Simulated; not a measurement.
Crystal: SiO2.

```
Si O
1.0
     3.97557    2.29530    2.61654
    -3.97557    2.29530    2.61654
     0.00000   -4.59060    2.61654
Si O
3 6
Cartesian
  -0.8574 -1.4851 3.9248
  -0.8574 1.4851 3.9248
  1.7148 0.0000 3.9248
  -1.3237 2.2953 2.6165
  2.6496 -0.0013 2.6165
  -1.3259 -2.2940 2.6165
  0.7574 1.3118 3.9248
  0.7574 -1.3118 3.9248
  -1.5148 0.0000 3.9248
```

The cell comes from a database or a generator and needn't be the stable form of this composition.

Base run:

```yaml
Program: an electronic-structure code
Functional: r2SCAN
Potentials_or_basis: built-in PAW
Cutoff: "500 eV (not typed: the program's choice for these potentials)"
k_mesh: 5 × 5 × 5
Occupations: fermi-dirac, width 0.05 eV
Spin: no spin polarisation
```

Its results: band gap on the k mesh 6.36 eV, indirect (least direct gap 6.37 eV); pressure 0.0 GPa; largest force 0.097 eV/Å.

The run is repeated on the same cell with these changes: functional from r2SCAN to PBEsol; cutoff from 500 eV (not typed: the program's choice for these potentials) to 420 eV (not typed: the program's choice for these potentials). What comes out?

Band gap on the k mesh 5.72 eV, indirect (least direct gap 5.74 eV); pressure 2.0 GPa; largest force 0.260 eV/Å.

r2SCAN gives the wider gap, since meta-GGAs in the generalised Kohn-Sham scheme recover part of the derivative discontinuity.

Caveats: the PAW data sets come from PBE, with cores solved anew for the run's functional, which leaves a small shift of forces and pressure.

Wall time of the runs with 9 atoms in the input: PBEsol band structure, 22 s; r2SCAN band structure, 27 s. They ran on 4 threads of Arm Neoverse V1. Launch command: `dft run input.yaml --threads 4 --pin off --max-ram 11264MiB --backend cpu --events-out ev --progress --plain --runs-dir out`. Each time covers all that its run computed. The hosts were shared, so the times are rough. The program was a development build.
